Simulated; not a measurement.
**Pb: the effect of target pressure**

Pb:

```
CELL_PARAMETERS angstrom
3.03861 -1.75032 0.00000
3.03861 1.75032 0.00000
-2.11546 0.00000 6.09522
ATOMIC_POSITIONS crystal
Pb 0.90851 0.90851 0.72629
Pb 0.09149 0.09149 0.27371
```

This isn't the form of Pb at room conditions, which is fcc.

Alike in all runs:

```yaml
Program: an electronic-structure code
Task: relaxation of cell and atoms
Functional: PBEsol
Potentials_or_basis: built-in PAW
Cutoff: "420 eV (not typed: the program's choice for these potentials)"
k_mesh: 9 × 9 × 5
Occupations: fermi-dirac, width 0.05 eV
Spin: no spin polarisation
```

Each run relaxes the cell or the atoms first.

```tsv
target pressure	relaxed volume (Å³/atom)
0 GPa	30.05
2 GPa	?
5 GPa	27.61
10 GPa	25.95
20 GPa	23.73
30 GPa	22.21
```

Q: What does the run with target pressure 2 GPa give?

A: Relaxed volume 28.92 Å³/atom.

Worked out: In Murnaghan's law V^(-B') rises as a straight line in P. The other rows fit best with B' = 4.2, V0 = 30.06 Å³/atom and B0 = 49 GPa, which gives 28.95 Å³/atom at 2 GPa, against the run's 28.92.

Caveats: the plane-wave basis is chosen anew once the cell has moved, so the energies of steps on either side of that aren't comparable; the PAW data sets come from PBE, with cores solved anew for the run's functional, which leaves a small shift of forces and pressure; the volume moved by over 15 % (some runs).

Cost: 6 timed runs behind this (PBEsol cell relaxation; inputs of 2 atoms) took 53 to 81 s of wall time each (median 70 s), on 2 threads of Arm Neoverse V1. Launch command: `dft run input.yaml --threads 2 --pin off --max-ram 5632MiB --backend cpu --events-out ev --progress --plain --runs-dir out`. The hosts were shared, and the program was a development build.
